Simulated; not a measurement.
Field gradients of K2CaC2O6 from run to run

Cell of run 1: an entry of the Crystallography Open Database (COD).

Space group R-3m:H (No. 166); a = 5.3800, c = 18.1200 Å, γ = 120.00°.

| site | Wyckoff | site symmetry | x | y | z |
| --- | --- | --- | --- | --- | --- |
| K | 6c | 3m | 0.0000 | 0.0000 | 0.2130 |
| Ca | 3a | -3m | 0.0000 | 0.0000 | 0.0000 |
| C | 6c | 3m | 0.0000 | 0.0000 | 0.5860 |
| O | 18h | .m | 0.1380 | 0.8620 | 0.5860 |

One atom of each set is listed; the run and its k-mesh use a cell of 11 atoms with edges of 6.79, 6.79, 6.79 Å.

Relaxed positions (PBE, cell held):

K (0.0000, 0.0000, 0.2091)
Ca (0.0000, 0.0000, 0.0000)
C (0.0000, 0.0000, 0.5878)
O (0.1390, 0.8610, 0.5872)

All runs are DFT with the program (plane waves and PAW, scalar-relativistic unless spin–orbit coupling is named, Γ-centred meshes, Fermi–Dirac smearing where given) in this cell.

Run 1: PBE, gradients read without the response of the cores, atoms as given; 420 eV, 5×5×5 k-points, smearing 0.02 eV.
Run 2: PBE, gradients read without the response of the cores, atoms relaxed; 420 eV, 5×5×5 k-points, smearing 0.02 eV.
Run 3: r2SCAN, gradients read without the response of the cores, at the relaxed atoms; 500 eV, 5×5×5 k-points, smearing 0.02 eV.

```csv
run,K V_zz (η),Ca V_zz (η),C V_zz (η),O V_zz (η)
1,2.77 (0.00),-0.39 (0.00),2.65 (0.00),-12.16 (1.00)
```

The results of the other runs, out of order. V_zz in 10²¹ V/m².

| result | K V_zz (η) | Ca V_zz (η) | C V_zz (η) | O V_zz (η) |
| --- | --- | --- | --- | --- |
| A | 2.12 (0.00) | -0.16 (0.00) | 2.62 (0.00) | 12.39 (0.98) |
| B | 2.23 (0.00) | -0.16 (0.00) | 3.15 (0.00) | 12.85 (0.97) |

(1) Which result belongs to which run?

Answers

(1) A is run 2, B is run 3. Taken one at a time, the positions of the atoms (as given or relaxed) move the tensors on these sites by up to 0.64 (largest principal value of the change, on K), the functional (r2SCAN with its higher cutoff) by 0.53 (C). On some sites the largest principal value moves to another axis from run to run, and the sign of V_zz can flip with it. On O η is near 1, so the change of sign is little more than a relabelling of axes.

In runs 1, 3 the atoms aren't at the calculated equilibrium (largest force 0.71, 0.49 eV/Å).

Time and hardware: 3 timed runs behind this (inputs of 11 atoms) took 5.2 to 19 s of wall time each, on one thread of Intel Xeon 6975P-C (Granite Rapids). Launch command: `dft run input.yaml --threads 1 --pin off --max-ram 3072MiB --backend cpu --events-out ev --progress --plain --runs-dir out`. The hosts were shared with other jobs. The program was a development build.
